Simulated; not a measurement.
Runs of the program on Al2O3. Symmetry: R-3, No. 148, trigonal system. Conventional cell: a = 4.798 Å, b = 4.798 Å, c = 13.388 Å, α = 90.00°, β = 90.00°, γ = 120.00°. Al (site symmetry 3) is surrounded by 6 O at 1.83 to 2.00 Å. Around Al (site symmetry -3) lie 6 O at 1.92 Å. Around Al (site symmetry -3) lie 6 O at 1.91 Å. Around O (site symmetry 1) lie 4 Al at 1.83 to 2.00 Å. Measurements of this composition are mostly on another form, of space group No. 167.

| task | level | cell | smearing | points for each segment of the path | gap on the mesh (eV) | pressure (GPa) | relaxed volume (Å³/atom) | largest force (eV/Å) |
| --- | --- | --- | --- | --- | --- | --- | --- | --- |
| single point | PBE | as given | gaussian 0.015 eV | - | 6.07 | 8.0 | - | 0.25 |
| relaxation of cell and atoms | BLYP+D4 | relaxed | fermi-dirac 0.05 eV | - | (a) | 0.0 | (c) | - |
| band structure | RPBE | as given | fermi-dirac 0.05 eV | 10 | (b) | 13.0 | - | 0.36 |
| relaxation of cell and atoms | PBEsol | relaxed | fermi-dirac 0.05 eV | - | 5.83 | 0.0 | 9.00 | - |

Alike in all rows: potentials or basis built-in PAW; no spin polarisation; k mesh 7 × 7 × 7; cutoff (eV) 420.

Estimate the missing entries.

(a) 6.12; (b) 6.20; (c) 8.95.

Caveats: odd divisions of the mesh miss points on the zone boundary, where band edges often lie, so the gap on the mesh can be too wide (some runs); the PAW data sets come from PBE, with cores solved anew for the run's functional, which leaves a small shift of forces and pressure (some runs); the plane-wave basis is chosen anew once the cell has moved, so the energies of steps on either side of that aren't comparable (some runs).

A k mesh can miss the band edges.

Wall times with 10 atoms in the input: PBE single point, 2.6 s; RPBE band structure, 5.6 s; PBEsol cell relaxation, 19 s; BLYP+D4 cell relaxation, 27 s. They ran on 4 threads of Arm Neoverse V2. Launch command: `dft run input.yaml --threads 4 --pin off --max-ram 11264MiB --backend cpu --events-out ev --progress --plain --runs-dir out`. Each time covers all that its run computed. The hosts were shared with other jobs. The program was a development build.
